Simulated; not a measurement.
MnI2:

```
I Mn
1.0
     4.16000    0.00000    0.00000
    -2.08000    3.60267    0.00000
     0.00000    0.00000    6.82000
I Mn
2 1
Direct
  0.66667 0.33333 0.75000
  0.33333 0.66667 0.25000
  0.00000 0.00000 0.00000
```

Program: an electronic-structure code. Alike in all runs: task band structure; potentials or basis built-in PAW; spin collinear, ferromagnetic start; cell as given; k mesh 7 × 7 × 4; smearing fermi-dirac 0.05 eV.

Q: Order these runs on this cell by their band gap on the k mesh, lowest first.
A. level r2SCAN; cutoff (eV) 500
B. level PBEsol; cutoff (eV) 420
C. level LDA; cutoff (eV) 420

A: C (0.89 eV), B (1.12 eV), A (2.13 eV).

Caveats: spin-orbit coupling is left out, which moves the levels of the heavy elements; the magnetic or orbital state may not be the lowest (some runs).

Cost: 3 timed runs behind this (inputs of 3 atoms) needed 13 to 48 s of wall time each, on 1 to 2 threads of various Intel Xeon processors. The hosts were shared with other jobs. The program was a development build.
